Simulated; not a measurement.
NaCl under changes of volume

One of the cells (21.813 Å³/atom); the others are scaled copies at fixed shape and fractional positions:

```
Cl Na
1.0
     0.00000    2.79406    2.79406
     2.79406    0.00000    2.79406
     2.79406    2.79406    0.00000
Cl Na
1 1
Direct
  0.50000 0.50000 0.50000
  0.00000 0.00000 0.00000
```

The cell is a database's computed one.

| Quantity | Value |
| --- | --- |
| Program | unnamed code |
| Functional | r2SCAN |
| Potentials or basis | all-electron LAPW, scalar-relativistic |
| Cutoff | 169 eV (chosen from the basis error) |
| Basis error allowed | 0.001 eV/atom |
| k mesh | 8 × 8 × 8 |
| Occupations | fermi-dirac, width 0.05 eV |
| Spin | no spin polarisation |

```csv
volume (Å³/atom),energy over the lowest point (meV/atom),pressure (GPa),gap on the mesh (eV)
20.504,10.21,2.3,6.29
20.940,4.92,1.6,6.19
21.376,1.57,0.9,6.10
21.813,?,?,?
22.249,0.00,-0.3,5.93
22.685,1.40,-0.8,5.85
23.121,4.06,-1.2,5.77
```

**Question.** What does the run at 21.813 Å³/atom give?

**Answer.** Energy over the lowest point 0.00 meV/atom; pressure 0.3 GPa; gap on the mesh 6.01 eV.

Worked out: A Birch-Murnaghan fit of order 3 (a polynomial in V^(-2/3)) to the other rows has its minimum at 22.03 Å³/atom with B0 = V·E''(V) = 28 GPa and B' = 4.6. It gives 0.00 meV/atom at 21.813 Å³/atom, against the run's 0.00, and -dE/dV = 0.3 GPa, against 0.3. A straight line through the other rows of the gap, of slope -4.3 eV per unit of ln V (its deformation potential), gives 6.02 eV, against the run's 6.01.

Energies are extrapolated to zero smearing.

Time and hardware: 7 timed runs behind this (r2SCAN single point; inputs of 2 atoms) took 3.5 to 3.6 s of wall time each (median 3.5 s), on one thread of Arm Neoverse V2. Launch command: `dft run input.yaml --threads 1 --pin off --max-ram 3072MiB --backend cpu --events-out ev --progress --plain --runs-dir out`. The hosts were shared with other jobs. The program was a development build.
